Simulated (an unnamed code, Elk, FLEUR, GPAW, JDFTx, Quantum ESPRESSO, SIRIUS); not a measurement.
Au: 8 runs at one level of theory

```
Au
1.0
     0.00000    2.03500    2.03500
     2.03500    0.00000    2.03500
     2.03500    2.03500    0.00000
Au
1
Direct
  0.00000 0.00000 0.00000
```

Alike in all runs: task equation of state; functional LDA; k mesh 11 × 11 × 11; occupations fermi-dirac, width 0.05 eV; no spin polarisation; no spin-orbit coupling. LDA stands for any of its common fits.

| program and potentials | plane-wave cutoff (eV) | notes | equilibrium volume (Å³/atom) | bulk modulus (GPa) |
| --- | --- | --- | --- | --- |
| JDFTx, PseudoDojo-SR-LDA-0.4.1-standard with smoothed tails | 871 | - | 16.54 | 195.9 |
| unnamed code, all-electron LAPW, scalar-relativistic | - | - | 16.58 | 194.5 |
| Quantum ESPRESSO, PseudoDojo 0.4.1 SR LDA standard | 871 | - | 16.54 | 195.8 |
| SIRIUS, all-electron FP-LAPW, apw+lo standard | - | - | 16.57 | 194.3 |
| FLEUR, all-electron, FLAPW | - | - | 16.58 | 194.7 |
| Elk, all-electron APW+lo, large basis | - | - | ? | ? |
| GPAW, PAW data sets generated for this functional | 600 | this data set often lies off other programs | 16.89 | 192.3 |
| Quantum ESPRESSO, GBRV 1.5 LDA | 612 | - | 16.55 | 196.2 |

Question: Estimate from the other rows what the run with Elk, all-electron APW+lo, large basis gave.

Answer: Equilibrium volume 16.58 Å³/atom; bulk modulus 193.7 GPa. The other rows, which needn't bracket it: equilibrium volume 16.54 to 16.89; bulk modulus 192.3 to 196.2.

Time and hardware: LDA equation of state in the unnamed code, 48 s on one thread. Each time covers all that its run computed. The hosts were shared with other jobs. The unnamed code was a development build. The version of Quantum ESPRESSO was 7.5.
